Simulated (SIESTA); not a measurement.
Here is a SIESTA 5.4.2 calculation.

GeSe.fdf

```
SystemName                      GeSe
SystemLabel                     GeSe
NumberOfSpecies                 2
NumberOfAtoms                   8
%block ChemicalSpeciesLabel
  1  34 Se
  2  32 Ge
%endblock ChemicalSpeciesLabel

LatticeConstant                 1.0 Ang
%block LatticeVectors
    10.7900000000     0.0000000000     0.0000000000
     0.0000000000     3.8200000000     0.0000000000
     0.0000000000     0.0000000000     4.3800000000
%endblock LatticeVectors
AtomicCoordinatesFormat         Fractional
%block AtomicCoordinatesAndAtomicSpecies
     0.1480000000     0.2500000000     0.5030000000  1  Se
     0.6480000000     0.2500000000     0.9970000000  1  Se
     0.3520000000     0.7500000000     0.0030000000  1  Se
     0.8520000000     0.7500000000     0.4970000000  1  Se
     0.8790000000     0.2500000000     0.1060000000  2  Ge
     0.3790000000     0.2500000000     0.3940000000  2  Ge
     0.6210000000     0.7500000000     0.6060000000  2  Ge
     0.1210000000     0.7500000000     0.8940000000  2  Ge
%endblock AtomicCoordinatesAndAtomicSpecies

%block kgrid.MonkhorstPack
    3   0   0  0.0
    0   7   0  0.0
    0   0   6  0.0
%endblock kgrid.MonkhorstPack
XC.Functional                   GGA
XC.Authors                      BLYP
PAO.BasisSize                   DZP
PAO.EnergyShift                 0.003 Ry
Mesh.Cutoff                     800 Ry
OccupationFunction              FD
ElectronicTemperature           0.05 eV
MaxSCFIterations                120
SCF.MustConverge                false
SCF.Mixer.Method                Pulay
SCF.Mixer.Weight                0.25
SCF.Mixer.History               8
SCF.DM.Tolerance                5.0e-05
SCF.H.Tolerance                 1.0e-03 eV
WriteForces                     true
Charge.Mulliken                 end
BandLinesScale                  ReciprocalLatticeVectors
%block BandLines
    1    0.000000   0.000000   0.000000  \Gamma
    9    0.000000   0.500000   0.000000  X
    8    0.000000   0.500000   0.500000  S
    9    0.000000   0.000000   0.500000  Y
    8    0.000000   0.000000   0.000000  \Gamma
    3    0.500000   0.000000   0.000000  Z
    9    0.500000   0.500000   0.000000  U
    8    0.500000   0.500000   0.500000  R
    9    0.500000   0.000000   0.500000  T
    8    0.500000   0.000000   0.000000  Z
    1    0.000000   0.000000   0.500000  Y
    3    0.500000   0.000000   0.500000  T
    1    0.500000   0.500000   0.000000  U
    3    0.000000   0.500000   0.000000  X
    1    0.000000   0.500000   0.500000  S
    3    0.500000   0.500000   0.500000  R
%endblock BandLines
%block PAO.Basis
  Se 4
  n=4 0 2
    5.139 0.000
  n=4 1 2
    6.708 0.000
  n=3 2 2
    2.662 0.000
  n=4 2 1
    6.708
  Ge 4
  n=4 0 2
    5.960 0.000
  n=4 1 2
    8.049 0.000
  n=3 2 2
    3.195 0.000
  n=4 2 1
    8.049
%endblock PAO.Basis
```

Potentials or basis: PseudoDojo 0.4 standard (PBE files), DZP (energy shift 0.003 Ry; two zetas on semicore shells).

The run is started by

```bash
$ siesta GeSe.fdf > GeSe.out 2>&1
```

(1) Predict the band gap along the path.

(2) Predict the pressure.

(3) What does it give for the band gap on the k mesh?

(4) Estimate the largest force.

## Answers

(1) 0.83 eV, indirect (least direct gap 0.86 eV).

(2) 9.8 GPa.

(3) 0.81 eV, indirect (least direct gap 0.86 eV).

(4) 0.723 eV/Å.

Caveat: the potentials were made for another functional, which shifts forces and pressure; the basis of atomic orbitals isn't converged, which shifts pressures, moduli and gaps.

Run time: the BLYP band structure behind this (8 atoms in its input) needed 5.3 min of wall time on one thread of Intel Xeon Platinum 8259CL (Skylake/Cascade Lake). The host was shared, so the time is rough.
